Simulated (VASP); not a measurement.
Runs of VASP 6.6.1 on YTl. The structure is cubic, space group Pm-3m (No. 221). The conventional cell has a = 3.751 Å, b = 3.751 Å, c = 3.751 Å, α = 90.00°, β = 90.00°, γ = 90.00°. Tl (site symmetry m-3m) has 8 Y at 3.25 Å as nearest neighbours. Y (site symmetry m-3m) is surrounded by 8 Tl at 3.25 Å. 

```tsv
task	level	potentials or basis	cell	k mesh	cutoff (eV)	smearing	grid for exact exchange (PRECFOCK)	exchange at q = 0	mesh quality	gap on the mesh (eV)	pressure (GPa)
single point	optPBE-vdW	VASP PAW PBE potentials, release 64 (Tl_d, Y_sv)	as given	7 × 7 × 7	520	methfessel-paxton 0.1 eV	-	-	not flagged	none	2.5
band structure	PBE0+D3(BJ)	VASP PAW PBE potentials, release 64 (Tl_d, Y_sv)	volume scaled by 1.08	4 × 4 × 4	520	methfessel-paxton 0.1 eV	Fast	default	coarse	-	(a)
band structure	rSCAN+D4	VASP PAW PBE potentials, release 64 (Tl_d, Y_sv)	as given	7 × 7 × 7	520	methfessel-paxton 0.1 eV	-	-	not flagged	-	(b)
electric field gradients	PBE0	VASP PAW PBE potentials, release 64 (Tl, Y_sv)	as given	4 × 4 × 4	500	methfessel-paxton 0.2 eV	Fast	truncated	coarse	none	2.0
single point	revTPSS	VASP PAW PBE potentials, release 54 (Tl, Y_sv)	as given	7 × 7 × 7	500	methfessel-paxton 0.2 eV	-	-	not flagged	none	-0.3
```

Alike in all rows: no spin polarisation.

Fill in the values left out.

(a) -4.8; (b) 0.9.

Caveats: some runs use coarse meshes; the PAW data sets were made with another functional, which shifts forces and pressure a little; spin-orbit coupling is left out, which moves the levels of the heavy elements (some runs); pairwise dispersion overbinds metals, which lowers pressure and volume (some runs); an unscreened hybrid on a path of extra k points without a Coulomb cutoff has errors near the mesh points, so the bands along the path aren't reliable (some runs).

A k mesh can miss the band edges, and the runs leave out spin-orbit coupling on Tl, Y.

A gap of «none» marks a metal or a gap under the smearing width.

The runs don't all hold the same shells in valence.

Runs at the PBE level aren't shown here.

Timing: 5 timed runs behind this (inputs of 2 atoms) needed 76 s to 30 min of wall time each (median 2.9 min), on one MPI rank of Intel Xeon Platinum 8488C (Sapphire Rapids). Of these: revTPSS single point, 76 s; optPBE-vdW single point, 96 s; rSCAN+D4 band structure, 2.9 min; PBE0+D3(BJ) band structure, 30 min. Launch command of the longest: `mpirun -np 1 vasp_std > vasp.out`. Each time covers all that its run computed. The hosts were shared, so the times are rough.
